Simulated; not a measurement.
**AgI: frozen-core PAW against all-electron methods**

```xyz
4
Lattice="4.4884 0.0000 0.0000 0.0000 4.4884 0.0000 0.0000 0.0000 6.0000" Properties=species:S:1:pos:R:3 pbc="T T T"
Ag    0.0000    0.0000    0.0000
Ag    2.2442    2.2442    0.0000
I     2.2442    0.0000    1.8000
I     0.0000    2.2442    4.2000
```

Atom numbers follow the list: Ag1, Ag2, I3, I4.

The cell is COD entry 1509387, as deposited and not checked against the literature; nothing was relaxed. The listed cell was then made from it by scaling, straining or moving an atom.

Spin–orbit coupling is left out, though it moves levels of the heavy atoms by tenths of an eV or more.

All numbers are computed: DFT, PBE, PAW with the program's default frozen-core files, scalar-relativistic; DFT, PBE, all-electron PAW with datasets made for the crystal, scalar-relativistic; DFT, PBE, all-electron LAPW, scalar-relativistic.

For PAW: a Γ-centred 5×5×4 k mesh, Fermi–Dirac smearing of 0.01 eV, cutoff 420 eV, no spin polarisation. The crystal-made all-electron datasets (AE datasets) take a cutoff of 240 eV at this cell. LAPW targets a basis error of 1 meV/atom. The runs share mesh, smearing and spin set-up. Plane-wave (PAW) pressures include the program's estimate of the Pulay term.

Stress and pressure are positive in compression.

The change that made this cell: equal xx and yy strain of -2 %.

```csv
quantity,PAW,AE datasets,LAPW
pressure (GPa),2.17,2.18,2.18
stress xx (GPa),2.02,2.03,2.03
stress zz (GPa),2.47,2.48,2.48
"force on I3, z (eV/Å)",0.064,0.066,0.065
band gap (eV),1.282,1.283,1.283
```

Run times: 3 timed runs behind this (inputs of 4 atoms) took 5.9 to 27 s of wall time each, on one thread of Intel Xeon Platinum 8488C (Sapphire Rapids). Launch command: `dft run input.yaml --threads 1 --pin off --max-ram 4096MiB --backend cpu --events-out ev --progress --plain --runs-dir out`. The hosts were shared with other jobs. The program was a development build.
